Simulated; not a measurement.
**LaIrSi3**

Level of theory: DFT, r²SCAN, scalar-relativistic, no spin polarisation; plane waves to 500 eV with PAW datasets, 10×10×10 k-mesh, Gaussian smearing of 0.05 eV; PAW files: the program's generated set soft_2.

```
CELL_PARAMETERS angstrom
-2.14389 2.14389 4.93341
2.14389 -2.14389 4.93341
2.14389 2.14389 -4.93341
ATOMIC_POSITIONS crystal
La 0.99858 0.99858 0.00000
Si 0.76194 0.26194 0.50000
Si 0.26194 0.76194 0.50000
Si 0.41259 0.41259 0.00000
Ir 0.65444 0.65444 0.00000
```

The chain of runs began from a cell as deposited in COD, expanded in volume.

Question: Which orbitals carry the states at the Fermi level, and how many states are there?

Answer: Within 0.1 eV of it: Si 3p 46 %, Ir 5d 19 %, La 5d 16 % (shares among the projected shells). The density of states at the Fermi level is about 1.5 states/eV per cell, averaged over 0.3 eV.

Density of states (tetrahedra, averaged over 0.3 eV; states/eV per cell of 5 atoms; energy in eV from the Fermi level; projections on Löwdin-orthogonalised atomic orbitals, summed over sites):

| E | total | La 4f | Si 3p | Ir 5d | La 5d | Si 3s |
| --- | --- | --- | --- | --- | --- | --- |
| -6.70 | 0.9 | 0.0 | 0.2 | 0.2 | 0.0 | 0.4 |
| -6.40 | 0.4 | 0.0 | 0.2 | 0.1 | 0.0 | 0.0 |
| -6.10 | 0.6 | 0.0 | 0.3 | 0.1 | 0.0 | 0.0 |
| -5.80 | 1.2 | 0.0 | 0.6 | 0.3 | 0.1 | 0.1 |
| -5.50 | 2.3 | 0.0 | 1.2 | 0.8 | 0.1 | 0.1 |
| -5.20 | 4.0 | 0.0 | 1.8 | 1.6 | 0.2 | 0.1 |
| -4.90 | 5.2 | 0.0 | 2.0 | 2.5 | 0.3 | 0.2 |
| -4.60 | 3.5 | 0.0 | 1.2 | 1.8 | 0.2 | 0.1 |
| -4.30 | 4.0 | 0.0 | 1.4 | 2.0 | 0.2 | 0.1 |
| -4.00 | 3.1 | 0.0 | 0.9 | 1.8 | 0.2 | 0.1 |
| -3.70 | 1.7 | 0.0 | 0.4 | 1.1 | 0.1 | 0.0 |
| -3.40 | 3.6 | 0.0 | 0.8 | 2.4 | 0.2 | 0.1 |
| -3.10 | 4.8 | 0.0 | 1.2 | 2.7 | 0.4 | 0.2 |
| -2.80 | 4.1 | 0.0 | 1.3 | 1.8 | 0.5 | 0.2 |
| -2.50 | 3.3 | 0.0 | 1.3 | 1.3 | 0.4 | 0.1 |
| -2.20 | 3.6 | 0.0 | 1.5 | 1.3 | 0.4 | 0.1 |
| -1.90 | 2.6 | 0.0 | 1.0 | 0.8 | 0.4 | 0.1 |
| -1.60 | 3.5 | 0.1 | 1.4 | 0.9 | 0.7 | 0.2 |
| -1.30 | 2.2 | 0.1 | 0.9 | 0.5 | 0.5 | 0.2 |
| -1.00 | 2.0 | 0.1 | 0.8 | 0.5 | 0.4 | 0.2 |
| -0.70 | 1.6 | 0.1 | 0.6 | 0.4 | 0.3 | 0.2 |
| -0.40 | 1.3 | 0.1 | 0.6 | 0.3 | 0.2 | 0.1 |
| -0.10 | 1.5 | 0.1 | 0.7 | 0.3 | 0.2 | 0.1 |
| 0.20 | 1.5 | 0.1 | 0.6 | 0.3 | 0.3 | 0.1 |
| 0.50 | 1.5 | 0.1 | 0.6 | 0.2 | 0.3 | 0.1 |
| 0.80 | 1.6 | 0.2 | 0.5 | 0.2 | 0.4 | 0.1 |
| 1.10 | 1.7 | 0.2 | 0.5 | 0.1 | 0.5 | 0.1 |
| 1.40 | 1.8 | 0.3 | 0.5 | 0.1 | 0.5 | 0.1 |
| 1.70 | 2.1 | 0.5 | 0.4 | 0.2 | 0.6 | 0.1 |
| 2.00 | 3.5 | 1.2 | 0.6 | 0.3 | 1.1 | 0.2 |
| 2.30 | 7.6 | 4.4 | 0.8 | 0.4 | 1.4 | 0.2 |
| 2.60 | 18.2 | 14.9 | 0.9 | 0.5 | 1.2 | 0.2 |
| 2.90 | 14.2 | 12.3 | 0.5 | 0.3 | 0.7 | 0.3 |
| 3.20 | 9.1 | 5.7 | 0.9 | 0.3 | 1.3 | 0.5 |
| 3.50 | 6.0 | 2.1 | 1.0 | 0.3 | 1.6 | 0.5 |
| 3.80 | 4.6 | 1.1 | 1.1 | 0.2 | 1.5 | 0.3 |
| 4.10 | 4.8 | 0.7 | 1.2 | 0.3 | 1.5 | 0.5 |

For elements this heavy, spin–orbit coupling would shift levels and gaps; it isn't included here.

Time and hardware: a run of the r2SCAN single point behind this (5 atoms in its input) took 89 s of wall time on 4 threads of Arm Neoverse V1, with a peak memory of 1.3 GiB. Command: `dft run input.yaml --threads 4 --pin off --max-ram 8192MiB --backend cpu --events-out ev --progress --plain --runs-dir out`. The host was shared, so the time is rough. The program was a development build.
